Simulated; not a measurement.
Crystal: WS2.

```xyz
3
Lattice="1.5790 0.9116 6.1633 -1.5790 0.9116 6.1633 0.0000 -1.8233 6.1633" Properties=species:S:1:pos:R:3 pbc="T T T"
W     0.0000    0.0000    0.0000
S     0.0000    0.0000   10.7427
S     0.0000    0.0000   13.8730
```

Measurements of this composition are mostly on another form, of space group No. 194.

Base run:

| Quantity | Value |
| --- | --- |
| Program | unnamed code |
| Functional | PBEsol |
| Potentials or basis | all-electron LAPW, scalar-relativistic |
| Cutoff | 265 eV |
| Density cutoff | 1060 eV |
| Basis error allowed | 0.002 eV/atom |
| k mesh | 10 × 10 × 10 |
| Occupations | fermi-dirac, width 0.05 eV |
| Spin | no spin polarisation |
| Hubbard terms | W d U = 6 eV |

Its results: band gap on the k mesh 1.23 eV, indirect (least direct gap 1.87 eV); pressure 0.0 GPa; largest force 0.608 eV/Å.

Task: After a change of settings the same cell gave: band gap on the k mesh 1.12 eV, indirect (least direct gap 2.06 eV); pressure -0.3 GPa; largest force 0.604 eV/Å. Which change was it?
A. hubbard terms from W d U = 6 eV to W d U = 8 eV
B. potentials or basis from all-electron LAPW, scalar-relativistic to all-electron LAPW, non-relativistic; hubbard terms from W d U = 6 eV to none
C. hubbard terms from W d U = 6 eV to W d U = 4 eV
D. functional from PBEsol to LDA; hubbard terms from W d U = 6 eV to none

Result: C.

Caveats: U is the effective U less J, on atomic orbitals that reach past the spheres; spin-orbit coupling is left out, which moves the levels of the heavy elements.

Not every run made on this cell is shown here.

Time and hardware: 12 timed runs behind this (inputs of 3 atoms) took 35 s to 1.7 min of wall time each (median 68 s), on 2 threads of various AMD EPYC, Arm Neoverse and Intel Xeon processors. Among them: LDA band structure, 53 s; PBEsol single point, 71 s; PBEsol band structure (5 runs), 35 s to 1.7 min each. This isn't a like-for-like benchmark. The hosts were shared with other jobs. The program was a development build.
